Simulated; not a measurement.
# ZrPbO3 (Pm-3m): further runs

One crystal, ZrPbO3, is run at these levels: r2SCAN; tasks: relaxation of cell and atoms.

Everything below comes from runs of the program. Logs are shortened: lines on timing, memory, paths and dates and some standing lists are left out, and cuts for length are marked.

## 1. Starting point

The structure is cubic, space group Pm-3m (No. 221). The conventional cell has a = 4.209 Å, b = 4.209 Å, c = 4.209 Å, α = 90.00°, β = 90.00°, γ = 90.00°. Pb (site symmetry m-3m) has 12 O at 2.98 Å as nearest neighbours. Zr (site symmetry m-3m) has 6 O at 2.10 Å as nearest neighbours. O (site symmetry 4/mmm) has 2 Zr at 2.10 Å as nearest neighbours.

The cell is a database's computed one.

## 2. Relaxation of cell and atoms, r2SCAN, target pressure 5 GPa, at which the enthalpy is minimised

input.yaml

```yaml
crystal:
  lattice:
    - [4.208933, 0.0, 0.0]
    - [0.0, 4.208933, 0.0]
    - [0.0, 0.0, 4.208933]
  atoms:
    - { symbol: Pb, position: [0.5, 0.5, 0.5] }
    - { symbol: Zr, position: [0.0, 0.0, 0.0] }
    - { symbol: O, position: [0.0, 0.5, 0.0] }
    - { symbol: O, position: [0.0, 0.0, 0.5] }
    - { symbol: O, position: [0.5, 0.0, 0.0] }
hamiltonian:
  xc: r2scan
  pseudopotentials: { kind: paw }
kpoints:
  mp_grid: { grid: [6, 6, 6] }
scf:
  occupations: { method: fermi_dirac, width: 0.05 }
output:
  forces: true
  stress: true
  eigenvalues: true
  write_density: true
  write_potential: true
  elf: true
  volumetric_format: npy
relax:
  f_tol: 0.01
  max_steps: 40
  cell: { stress_tol: 0.05, p_target: 5.0 }
```

Potentials or basis: built-in PAW.

Run with:

```sh
dft run input.yaml --threads 2 --pin off --max-ram 5632MiB --backend cpu --events-out ev --progress --plain --runs-dir out
```

What it wrote:

```text
Warning: RAYON_NUM_THREADS=2 ignored (pool sized by the plan → 2); use --threads N
Engine: dft, x86_64-unknown-linux-gnu
Pseudopotentials: kind: paw
Pseudopotential: Pb, paw, valence charge 14, recommended cutoff 500 eV (meta_gga), Pb.paw
Pseudopotential: Zr, paw, valence charge 12, recommended cutoff 500 eV (meta_gga), Zr.paw
Pseudopotential: O, paw, valence charge 6, recommended cutoff 500 eV (meta_gga), O.paw
Functional definition: r2SCAN
  parameter k0 = 0.174
  parameter k1 = 0.065
  parameter a1 = 4.9479
  exchange = r2scan_x(k0 = k0, k1 = k1, a1 = a1)
  correlation = r2scan_c
Crystal: 5 atoms, lattice volume = 74.562 Å³
Basis set: ecut = 500 eV, 1863 PW (Γ), exchange–correlation on 128×128×128 points (64 copies of the dense FFT grid, shifted against one another)
Bands: 27, of which v1, the nominal top of the filled ones, is band 22 counted from 1 (21 counted from 0)
Symmetry: 48 space group operations
Space group: Pm-3m (ITA 221), of the structure as read, at distance tolerance 4.2e-5 Å
k-points: 20 of 216
Non-local potential: Pb, projectors of the file, l = 0: 2, l = 1: 2, l = 2: 2, l = 3: 2
Non-local potential: Zr, projectors of the file, l = 0: 3, l = 1: 2, l = 2: 2, l = 3: 2
Non-local potential: O, projectors of the file, l = 0: 2, l = 1: 2, l = 2: 1
PAW form: soft (Blöchl's): semilocal exchange-correlation on the pseudo side does not see the compensation charge
PAW frozen core: Pb, regenerated for the run's functional (the file was generated under x = pbe(κ = 0.804, μ = 0.2195149727645171), c = pbe(β = 0.06672455060314922))
PAW frozen core: Zr, regenerated for the run's functional (the file was generated under x = pbe(κ = 0.804, μ = 0.2195149727645171), c = pbe(β = 0.06672455060314922))
PAW frozen core: O, regenerated for the run's functional (the file was generated under x = pbe(κ = 0.804, μ = 0.2195149727645171), c = pbe(β = 0.06672455060314922))
PAW one-centre angular grid: Pb, 590 points (default); XC on 160 Gauss nodes
PAW one-centre angular grid: Zr, 590 points (default); XC on 160 Gauss nodes
PAW one-centre angular grid: O, 302 points (default); XC on 160 Gauss nodes
Initial density: superposition of atomic densities (neutral atoms: chi_scale 0, normalization atom), corrected by the library's trained network
Initial wavefunctions: pseudopotential atomic-orbital guess
Functional: x = r2scan, c = r2scan; τ floored in thin density (d = 2e-4 eV/Å³)
SCF iter   1: F=—  HF=-17827.015871 eV  |F-HF|=—  |Δ(HF+E_count)|=         —  Δρ=1.21e-2  dr2=1.32e-1  dr2_τ=2.07e-1  ethr=1.77e-3  ⟨swp⟩=6.3  Hψ=2353  notcnv=0
preconditioner: auto → Resta (q_TF=auto, 2.499 Å⁻¹)  ε∞=3.8  [insulator: Δε(μ)=2.932 eV  Ē_g=16.561 eV  σ=0.050 eV  W_gap=1.00  n_scr=18 (ndim 8)  ℏωp=27.9 eV  f_vac=0.000  D(μ)=0.00/eV (n_scr^D=0)  ε∞_Penn≈3.8]
SCF iter   2: F=—  HF=-17827.057535 eV  |F-HF|=—  |Δ(HF+E_count)|=   4.17e-2  Δρ=5.86e-3  dr2=1.04e-2  dr2_τ=5.11e-3  ethr=3.00e-4  ⟨swp⟩=2.6  Hψ=1119  notcnv=0  defer=20
SCF iter   3: F=—  HF=-17827.056817 eV  |F-HF|=—  |Δ(HF+E_count)|=   7.18e-4  Δρ=2.46e-3  dr2=3.10e-3  dr2_τ=2.46e-4  ethr=2.37e-5  ⟨swp⟩=2.8  Hψ=956  notcnv=0  defer=20
SCF iter   4: F=—  HF=-17827.056432 eV  |F-HF|=—  |Δ(HF+E_count)|=   3.85e-4  Δρ=4.61e-4  dr2=1.00e-4  dr2_τ=1.36e-5  ethr=7.06e-6  ⟨swp⟩=2.6  Hψ=923  notcnv=0  defer=20
[... 55 lines left out ...]
SCF converged after 6 iterations
Free energy (F): -17827.073270 eV
Harris-Foulkes:  -17827.073270 eV  (|F-HF|=2.55e-11)
Internal energy: -17827.073270 eV  (E = F + TS)
E sigma→0 (E₀):  -17827.073270 eV
Fermi energy:    11.181976 eV
--- Per-component energies (eV) ---
  E_band       = -139.007664
  E_kinetic    = 1152.998452
  E_local      = -2470.202216  (includes V_loc(G=0)·N_el)
  E_nonlocal   = 567.612139
  E_hartree    = 885.671974
  E_xc         = -589.037802
  E_vxc        = -679.302069  (∫ρ·V_xc dr)
  E_paw        = -13878.487093  (= ΣΔE_a)
  E_vpaw       = -524.873170  (= ΣTr[D̂ρ^β])
  E_aug_tail   = 0.003223  (compensation charges beyond the density's cutoff)
  E_vtau       = 43.411986  (kinetic-family band-sum trace: ∫τ·v_τ [+ j·A + Jᵃ·Aᵃ] dr)
  E_ewald      = -3496.336884
  E_core_change = 0.704938  (= ΣΔE_core)
  E_smearing   = -0.000000  (= −TS)
  E_closure    = -0.000000  (closes the sum)
  Σ components = -17827.073270   (vs F -17827.073270, Δ=0.00e0)
--- Forces (eV/Å), atoms counted from 1 ---
  atom   1  Pb     0.00000000    -0.00000000     0.00000000
  atom   2  Zr     0.00000000    -0.00000000     0.00000000
  atom   3  O      0.00000000    -0.00000000     0.00000000
  atom   4  O     -0.00000000     0.00000000     0.00000000
  atom   5  O      0.00000000     0.00000000    -0.00000000
  max |Σ_I F_I| component: 6.34e-29 eV/Å
--- Stress (GPa, compression-positive) ---
        5.004354       0.000000      -0.000000
        0.000000       5.004354       0.000000
       -0.000000       0.000000       5.004354
  P = ⅓ Tr σ = 5.0044 GPa (50.044 kbar)
--- Band table (eV; the first three rows and the last of 20) ---
  k-point 0: bands = ["-38.5873", "-16.0896", "-16.0896", "-16.0896", "-8.1584", "-7.7348", "-7.7348", "-6.5749", "-6.5749", "-6.5749", "-6.4892", "-6.4892", "3.5500", "7.1069", "7.1069", "7.1069", "8.5812", "8.5812", "8.5812", "9.2586", "9.2586", "9.2586", "14.0025", "14.0025", "14.0025", "16.8359", "16.8359"]
  k-point 1: bands = ["-38.5861", "-16.1864", "-16.0876", "-16.0876", "-8.0505", "-7.7055", "-7.5243", "-6.5801", "-6.5801", "-6.5744", "-6.5216", "-6.4676", "3.2790", "7.1309", "7.1309", "7.2795", "8.4144", "8.4144", "8.5207", "8.6508", "9.2190", "9.2190", "14.0135", "14.5157", "14.5157", "15.4906", "16.6899"]
  k-point 2: bands = ["-38.5837", "-16.3680", "-16.0836", "-16.0836", "-7.9381", "-7.6413", "-7.0252", "-6.5918", "-6.5904", "-6.5904", "-6.5734", "-6.3668", "2.8428", "6.3414", "7.1319", "7.1319", "8.1610", "8.1610", "8.4045", "9.0572", "9.2050", "9.2050", "13.5984", "14.0357", "15.2838", "15.2838", "16.6796"]
  k-point 19: bands = ["-38.5732", "-16.4323", "-16.4323", "-16.4323", "-6.9613", "-6.9613", "-6.9613", "-6.5468", "-6.5468", "-6.0045", "-6.0045", "-6.0045", "3.8312", "5.0143", "5.0143", "5.0143", "5.5925", "5.5925", "6.1324", "9.6314", "9.6314", "9.6314", "15.9998", "15.9998", "15.9998", "17.6643", "17.6643"]
--- Relaxed structure (4 steps of the walk, 4 accepted, 1 SCFs on fresh bases) ---
  F+E_penalty+E_count = -17827.07326955 eV   max|allowed force component| = 2.819e-29 eV/Å   (the final SCF, on the basis selected at the relaxed cell)
  cell:  # Å, volume = 70.0066 Å³
    - [4.121414901637501, 3.125623805578451e-33, -4.65433069893582e-34]
    - [3.125623805578451e-33, 4.121414901637501, 0.0]
    - [-4.65433069893582e-34, -1.2839532962581572e-34, 4.121414901637501]
  atoms:
    - { symbol: Pb, position: [0.5000000000000001, 0.5000000000000001, 0.5000000000000001] }
    - { symbol: Zr, position: [-4.728342335792107e-35, 2.1735122026934682e-35, 1.715930686307433e-36] }
    - { symbol: O, position: [-3.203070614603121e-35, 0.5000000000000001, 3.62252033779713e-36] }
    - { symbol: O, position: [-2.440434754004473e-35, 8.388994466506808e-36, 0.5000000000000001] }
    - { symbol: O, position: [0.5000000000000001, 2.364171167845565e-35, 3.6225203378248726e-36] }
```

Wall time 9.1 s (2 threads of Intel Xeon 6975P-C (Granite Rapids), shared host); peak memory 0.58 GiB.

What came out:

```yaml
Free_energy: -17827.0733 eV
Relaxed_volume: 14.00 Å³/atom
Relaxed_cell: a = 4.121 Å, b = 4.121 Å, c = 4.121 Å, α = 90.00°, β = 90.00°, γ = 90.00°
Space_group_after_relaxing_to_0.05_Å: Pm-3m (No. 221)
Energy_change_on_relaxing_the_enthalpy_is_what_falls: -3.4 meV/atom
Ionic_steps: 5
Pressure_after_relaxing: 5.0 GPa
Band_gap_on_the_k_mesh: 2.90 eV, direct
```

The path:
| step | energy change (eV) | largest force (eV/Å) | volume (Å³) |
| --- | --- | --- | --- |
| 1 | 0.0000 | 0.0000 | 74.56 |
| 2 | 0.1354 | 0.0000 | 67.25 |
| 3 | -0.0271 | 0.0000 | 70.29 |
| 4 | -0.0190 | 0.0000 | 70.01 |
| 5 | -0.0168 | 0.0000 | 70.01 |

Final structure:
```yaml
crystal:
  lattice:
    - [4.12141, 0.00000, 0.00000]
    - [0.00000, 4.12141, 0.00000]
    - [0.00000, 0.00000, 4.12141]
  atoms:
    - { symbol: Pb, position: [0.50000, 0.50000, 0.50000] }
    - { symbol: Zr, position: [0.00000, 0.00000, 0.00000] }
    - { symbol: O, position: [0.00000, 0.50000, 0.00000] }
    - { symbol: O, position: [0.00000, 0.00000, 0.50000] }
    - { symbol: O, position: [0.50000, 0.00000, 0.00000] }
```

Levels at points of the mesh, in eV from the valence-band top:
| k point | band 20 | band 21 | band 22 | band 23 | band 24 | band 25 |
| --- | --- | --- | --- | --- | --- | --- |
| (0.00, 0.00, 0.00) | -0.45 | -0.45 | -0.45 | 4.30 | 4.30 | 4.30 |
| (0.00, 0.00, -0.50) | -0.49 | -0.49 | 0.00 | 2.90 | 4.34 | 5.69 |
| (0.00, -0.50, -0.50) | -1.57 | -0.80 | -0.05 | 4.91 | 5.00 | 5.00 |
| (-0.50, -0.50, -0.50) | -0.07 | -0.07 | -0.07 | 6.30 | 6.30 | 6.30 |

Caveat: the plane-wave basis is chosen anew once the cell has moved, so the energies of steps on either side of that aren't comparable; spin-orbit coupling is left out, which as a rule narrows the gap of such compounds by several tenths of an eV; the PAW data sets come from PBE, with cores solved anew for the run's functional, which leaves a small shift of forces and pressure.

## 3. Relaxation of cell and atoms, r2SCAN, target pressure 10 GPa, at which the enthalpy is minimised

input.yaml, as its differences from that of step 2:

```diff
@@ -29,2 +29,2 @@
   max_steps: 40
-  cell: { stress_tol: 0.05, p_target: 5.0 }
+  cell: { stress_tol: 0.05, p_target: 10.0 }
```

Potentials or basis: built-in PAW.

Run with:

```sh
dft run input.yaml --threads 2 --pin off --max-ram 5632MiB --backend cpu --events-out ev --progress --plain --runs-dir out
```

Run time: 11 s. Hardware: 2 threads of Intel Xeon 6975P-C (Granite Rapids), shared host; peak memory 0.57 GiB.

The run converged. Its results:

```yaml
Free_energy: -17826.9934 eV
Relaxed_volume: 13.66 Å³/atom
Relaxed_cell: a = 4.087 Å, b = 4.087 Å, c = 4.087 Å, α = 90.00°, β = 90.00°, γ = 90.00°
Space_group_after_relaxing_to_0.05_Å: Pm-3m (No. 221)
Energy_change_on_relaxing_the_enthalpy_is_what_falls: +12.6 meV/atom
Ionic_steps: 6
Pressure_after_relaxing: 10.0 GPa
Band_gap_on_the_k_mesh: 2.91 eV, direct
```

Step by step:
| step | energy change (eV) | largest force (eV/Å) | volume (Å³) |
| --- | --- | --- | --- |
| 1 | 0.0000 | 0.0000 | 74.56 |
| 2 | 0.5307 | 0.0000 | 63.96 |
| 3 | 0.0253 | 0.0000 | 68.91 |
| 4 | 0.0588 | 0.0000 | 68.31 |
| 5 | 0.0599 | 0.0000 | 68.29 |
| 6 | 0.0631 | 0.0000 | 68.29 |

Final structure:
```
CELL_PARAMETERS angstrom
4.08744 0.00000 0.00000
0.00000 4.08744 0.00000
0.00000 0.00000 4.08744
ATOMIC_POSITIONS crystal
Pb 0.50000 0.50000 0.50000
Zr 0.00000 0.00000 0.00000
O 0.00000 0.50000 0.00000
O 0.00000 0.00000 0.50000
O 0.50000 0.00000 0.00000
```

Levels at points of the mesh, in eV from the valence-band top:
```csv
k point,band 19,band 20,band 21,band 22,band 23,band 24,band 25,band 26
"(0.00, 0.00, 0.00)",-1.24,-0.47,-0.47,-0.47,4.31,4.31,4.31,7.26
"(0.00, 0.00, -0.50)",-1.48,-0.53,-0.53,0.00,2.91,4.35,5.76,5.76
"(0.00, -0.50, -0.50)",-2.29,-1.58,-0.80,-0.12,4.94,5.07,5.07,6.67
"(-0.50, -0.50, -0.50)",-3.65,-0.15,-0.15,-0.15,6.39,6.39,6.39,8.12
```

Caveat: the plane-wave basis is chosen anew once the cell has moved, so the energies of steps on either side of that aren't comparable; spin-orbit coupling is left out, which as a rule narrows the gap of such compounds by several tenths of an eV; the PAW data sets come from PBE, with cores solved anew for the run's functional, which leaves a small shift of forces and pressure. A k mesh can miss the band edges.

## 4. Relaxation of cell and atoms, r2SCAN, target pressure 20 GPa, at which the enthalpy is minimised

input.yaml, as its differences from that of step 3:

```diff
@@ -29,2 +29,2 @@
   max_steps: 40
-  cell: { stress_tol: 0.05, p_target: 10.0 }
+  cell: { stress_tol: 0.05, p_target: 20.0 }
```

Run with:

```sh
dft run input.yaml --threads 2 --pin off --max-ram 5632MiB --backend cpu --events-out ev --progress --plain --runs-dir out
```

Run time: 10 s. Hardware: 2 threads of Intel Xeon 6975P-C (Granite Rapids), shared host; peak memory 0.59 GiB.

Results (log left out):

| Item | Value |
| --- | --- |
| Free energy | -17826.7272 eV |
| Relaxed volume | 13.08 Å³/atom |
| Relaxed cell | a = 4.029 Å, b = 4.029 Å, c = 4.029 Å, α = 90.00°, β = 90.00°, γ = 90.00° |
| Space group after relaxing (to 0.05 Å) | Pm-3m (No. 221) |
| Energy change on relaxing (the enthalpy is what falls) | +65.9 meV/atom |
| Ionic steps | 5 |
| Pressure after relaxing | 20.0 GPa |
| Band gap on the k mesh | 2.92 eV, direct |

Step by step:
```
step  energy change (eV)  largest force (eV/Å)  volume (Å³)
   1              0.0000                0.0000        74.56
   2              0.4964                0.0000        64.18
   3              0.2938                0.0000        65.67
   4              0.3242                0.0000        65.41
   5              0.3293                0.0000        65.41
```

Final structure:
```xyz
5
Lattice="4.0293 0.0000 0.0000 0.0000 4.0293 0.0000 0.0000 0.0000 4.0293" Properties=species:S:1:pos:R:3 pbc="T T T"
Pb    2.0146    2.0146    2.0146
Zr    0.0000    0.0000    0.0000
O     0.0000    2.0146    0.0000
O     0.0000    0.0000    2.0146
O     2.0146    0.0000    0.0000
```

Levels at points of the mesh, in eV from the valence-band top:
```
              k point  band 20  band 21  band 22  band 23  band 24  band 25
   (0.00, 0.00, 0.00)    -0.52    -0.52    -0.52     4.30     4.30     4.30
  (0.00, 0.00, -0.50)    -0.58    -0.58     0.00     2.92     4.34     5.87
 (0.00, -0.50, -0.50)    -1.61    -0.80    -0.27     4.99     5.17     5.17
(-0.50, -0.50, -0.50)    -0.30    -0.30    -0.30     6.56     6.56     6.56
```

Caveat: the plane-wave basis is chosen anew once the cell has moved, so the energies of steps on either side of that aren't comparable; spin-orbit coupling is left out, which as a rule narrows the gap of such compounds by several tenths of an eV; the PAW data sets come from PBE, with cores solved anew for the run's functional, which leaves a small shift of forces and pressure. A k mesh can miss the band edges.

## 5. Relaxation of cell and atoms, r2SCAN, target pressure 30 GPa, at which the enthalpy is minimised

input.yaml, as its differences from that of step 4:

```diff
@@ -22,6 +22,2 @@
   eigenvalues: true
-  write_density: true
-  write_potential: true
-  elf: true
-  volumetric_format: npy
 relax:
@@ -29,2 +25,2 @@
   max_steps: 40
-  cell: { stress_tol: 0.05, p_target: 20.0 }
+  cell: { stress_tol: 0.05, p_target: 30.0 }
```

Run with:

```sh
dft run input.yaml --threads 2 --pin off --max-ram 5632MiB --backend cpu --events-out ev --progress --plain --runs-dir out
```

Wall time 9.5 s (2 threads of Intel Xeon 6975P-C (Granite Rapids), shared host); peak memory 0.57 GiB.

It converged, with:

| Quantity | Value |
| --- | --- |
| Free energy | -17826.3603 eV |
| Relaxed volume | 12.61 Å³/atom |
| Relaxed cell | a = 3.980 Å, b = 3.980 Å, c = 3.980 Å, α = 90.00°, β = 90.00°, γ = 90.00° |
| Space group after relaxing (to 0.05 Å) | Pm-3m (No. 221) |
| Energy change on relaxing (the enthalpy is what falls) | +139.2 meV/atom |
| Ionic steps | 5 |
| Pressure after relaxing | 30.0 GPa |
| Band gap on the k mesh | 2.92 eV, direct |

The path:
| step | energy change (eV) | largest force (eV/Å) | volume (Å³) |
| --- | --- | --- | --- |
| 1 | 0.0000 | 0.0000 | 74.56 |
| 2 | 0.4964 | 0.0000 | 64.18 |
| 3 | 0.7481 | 0.0000 | 62.74 |
| 4 | 0.6894 | 0.0000 | 63.05 |
| 5 | 0.6962 | 0.0000 | 63.05 |

Final structure:
```
CELL_PARAMETERS angstrom
3.98010 0.00000 0.00000
0.00000 3.98010 0.00000
0.00000 0.00000 3.98010
ATOMIC_POSITIONS crystal
Pb 0.50000 0.50000 0.50000
Zr 0.00000 0.00000 0.00000
O 0.00000 0.50000 0.00000
O 0.00000 0.00000 0.50000
O 0.50000 0.00000 0.00000
```

Levels at points of the mesh, in eV from the valence-band top:
| k point | band 18 | band 19 | band 20 | band 21 | band 22 | band 23 | band 24 | band 25 | band 26 | band 27 |
| --- | --- | --- | --- | --- | --- | --- | --- | --- | --- | --- |
| (0.00, 0.00, 0.00) | -1.67 | -1.67 | -0.55 | -0.55 | -0.55 | 4.28 | 4.28 | 4.28 | 7.69 | 7.69 |
| (0.00, 0.00, -0.50) | -2.01 | -1.91 | -0.61 | -0.61 | 0.00 | 2.92 | 4.32 | 5.96 | 5.96 | 7.84 |
| (0.00, -0.50, -0.50) | -2.79 | -2.79 | -1.64 | -0.80 | -0.40 | 5.01 | 5.25 | 5.25 | 6.97 | 6.97 |
| (-0.50, -0.50, -0.50) | -4.84 | -3.91 | -0.45 | -0.45 | -0.45 | 6.69 | 6.69 | 6.69 | 8.62 | 8.62 |

Caveat: the volume moved by over 15 %; the plane-wave basis is chosen anew once the cell has moved, so the energies of steps on either side of that aren't comparable; spin-orbit coupling is left out, which as a rule narrows the gap of such compounds by several tenths of an eV; the PAW data sets come from PBE, with cores solved anew for the run's functional, which leaves a small shift of forces and pressure.

## 6. Summary

| cell | target pressure (GPa) | gap on the mesh (eV) | pressure (GPa) |
| --- | --- | --- | --- |
| relaxed to 5 GPa | 5 | 2.90 | 5.0 |
| relaxed to 10 GPa | 10 | 2.91 | 10.0 |
| relaxed to 20 GPa | 20 | 2.92 | 20.0 |
| relaxed to 30 GPa | 30 | 2.92 | 30.0 |

Alike in all rows: task relaxation of cell and atoms; level r2SCAN; potentials or basis built-in PAW; no spin polarisation; k mesh 6 × 6 × 6; cutoff (eV) 500; smearing fermi-dirac 0.05 eV.

Caveats: the plane-wave basis is chosen anew once the cell has moved, so the energies of steps on either side of that aren't comparable; spin-orbit coupling is left out, which as a rule narrows the gap of such compounds by several tenths of an eV; the PAW data sets come from PBE, with cores solved anew for the run's functional, which leaves a small shift of forces and pressure; the volume moved by over 15 % (some runs).

Total energies depend on the potentials used, so only differences within one code and one set of settings carry meaning.
